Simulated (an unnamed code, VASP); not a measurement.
## One calculation of FeNi (Tetrataenite), two programs

```
Ni Fe
1.0
     2.51600    0.00000    0.00000
     0.00000    2.51600    0.00000
     0.00000    0.00000    3.55796
Ni Fe
1 1
Direct
  0.50000 0.50000 0.50000
  0.00000 0.00000 0.00000
```

Change from the starting cell: volume scaled by 0.98.

Alike in both runs: task single point; functional PBE; k mesh 10 × 10 × 8; occupations fermi-dirac, width 0.05 eV; collinear spin, ferromagnetic start.

```csv
,VASP,unnamed code
version,VASP 6.6.1,unnamed code
potentials or method,"VASP PAW PBE potentials, release 64 (Ni, Fe)",unnamed-code PAW
plane-wave cutoff (eV),520,420
valence electrons in the cell,18,34
```

```tsv
	VASP	unnamed code	unnamed code less VASP
gap on the k mesh at the Fermi level (eV)	none	none	-
pressure (GPa)	1.1	1.2	+0.13
largest component of the traceless stress (GPa)	0.06	0.00	-0.055
net moment per atom (μB)	1.64	1.65	+0.002
size of the moment on the site where the two differ most (μB)	0.64	0.70	+0.063
```

Site moments also hang on the region over which each program counts them. A gap of «none» marks a metal or a gap that the smearing closes. With one functional, cell and mesh, what is left measures potentials, basis and numerics. The two sets of potentials don't hold the same shells in valence.

Cost of the runs:

- unnamed code: 3.4 s of wall time on 2 threads of an Intel Xeon 6975P-C (Granite Rapids), started by `dft run input.yaml --threads 2 --pin off --max-ram 5120MiB --backend cpu --events-out ev --progress --plain --runs-dir out`.

Each time is that of a single run on a host shared with other jobs, which can slow it. A time includes anything else that the run computed. The unnamed code was a development build. These times show the scale of the cost.
